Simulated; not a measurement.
**SiRu: convergence with smearing width**

Input of the first run (smearing width 0.3 eV); the others differ in this setting and in those tied to it:

The input input.yaml:

```yaml
crystal:
  lattice:
    - [2.91612407, 0.0, 0.0]
    - [0.0, 2.91612407, 0.0]
    - [0.0, 0.0, 2.91612407]
  atoms:
    - { symbol: Ru, position: [-0.006762, -0.012727, -0.007511] }
    - { symbol: Si, position: [0.496187, 0.512719, 0.509741] }
hamiltonian:
  xc: pbesol
  pseudopotentials: { kind: paw, source: jth, xc_functional: pbe }
  hubbard: { sites: [{ species: Ru, l: d, u_eff: 1.0 }] }
kpoints:
  mp_grid: { grid: [7, 7, 7] }
scf:
  occupations: { method: fermi_dirac, width: 0.3 }
output:
  forces: true
  stress: true
  eigenvalues: true
```

Potentials or basis: JTH PAW.

Launch:

```console
$ dft run input.yaml --threads 2 --pin off --max-ram 5632MiB --backend cpu --events-out ev --progress --plain --runs-dir out
```

The cell isn't the ideal one: atoms moved at random, drawn with an rms of 0.05 Å.

The cell comes from a database or a generator and needn't be the stable form of this composition.

Hardware: 2 threads of Intel(R) Xeon(R) Processor @ 2.50GHz (Skylake/Cascade Lake) (shared host).

| smearing width | energy less the tightest run, at zero smearing (meV/atom) | pressure (GPa) | largest force (eV/Å) | SCF cycles | CPU time (s) | peak memory (GiB) |
| --- | --- | --- | --- | --- | --- | --- |
| 0.3 eV | 1.95 | -0.45 | 0.431 | 7 | 99 | 1.1 |
| 0.2 eV | -3.37 | -0.97 | 0.415 | 7 | 96 | 1.1 |
| 0.15 eV | -3.10 | -1.03 | 0.405 | 7 | 100 | 1.1 |
| 0.1 eV | -1.85 | -0.99 | 0.391 | 8 | 110 | 1.1 |
| 0.05 eV | -0.67 | -0.93 | 0.380 | 7 | 110 | 1.1 |
| 0.025 eV | -0.18 | -0.95 | 0.372 | 8 | 120 | 1.1 |
| 0.01 eV | -0.06 | -0.99 | 0.367 | 8 | 120 | 1.1 |
| 0.005 eV | 0.00 | -0.99 | 0.366 | 8 | 110 | 1.1 |

Against the tightest run, the energy stays within 1 meV/atom from 0.05 eV on; the pressure stays within 0.1 GPa from 0.2 eV on; the largest force stays within 0.005 eV/Å from 0.01 eV on. Narrower smearing needs a denser k mesh, so at a fixed mesh the narrowest width isn't the most accurate. The tightest run that finished is the yardstick and may itself not be fully converged.

Caveat, for the tightest run too: U without spin polarisation on a metal has little footing; the U is typed as a test and isn't derived for this compound.
